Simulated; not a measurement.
KI:

```
CELL_PARAMETERS angstrom
4.29120 0.00000 0.00000
0.00000 4.29120 0.00000
0.00000 0.00000 4.29120
ATOMIC_POSITIONS crystal
I 0.50000 0.50000 0.50000
K 0.00000 0.00000 0.00000
```

Measurements of this composition are mostly on another form, of space group No. 225.

* Program: an electronic-structure code
* Task: single point
* Functional: PBE
* Potentials or basis: built-in PAW
* Cutoff: 420 eV (not typed: the program's choice for these potentials)
* k mesh: 6 × 6 × 6
* Occupations: fermi-dirac, width 0.05 eV
* Spin: no spin polarisation

On this cell: pressure 0.5 GPa; largest force zero by symmetry; band gap on the k mesh 3.33 eV, indirect (least direct gap 3.69 eV).

The same run follows on a disturbed copy (atoms moved at random, drawn with an rms of 0.05 Å):

```
I K
1.0
     4.29120    0.00000    0.00000
     0.00000    4.29120    0.00000
     0.00000    0.00000    4.29120
I K
1 1
Direct
  0.50744 0.48678 0.49268
  0.00179 0.00692 0.00960
```

Problem. What does the disturbed cell give?

Solution. The energy moves by +1.9 meV/atom; pressure 0.5 GPa; largest force 0.067 eV/Å; band gap on the k mesh 3.34 eV, indirect (least direct gap 3.70 eV).

Forces in eV/Å, atoms in the order of the input:
```
I   -0.014  0.050  0.042
K    0.014 -0.050 -0.042
```

Caveats: spin-orbit coupling is left out, which moves the levels of the heavy elements.

A k mesh can miss the band edges.

Cost: of two timed runs behind this (PBE single point; inputs of 2 atoms), the shorter took 0.75 s of wall time and the longer 7.8 s, on 2 threads of Arm Neoverse V2. Launch command: `dft run input.yaml --threads 2 --pin off --max-ram 5120MiB --backend cpu --events-out ev --progress --plain --runs-dir out`. The hosts were shared with other jobs. The program was a development build.
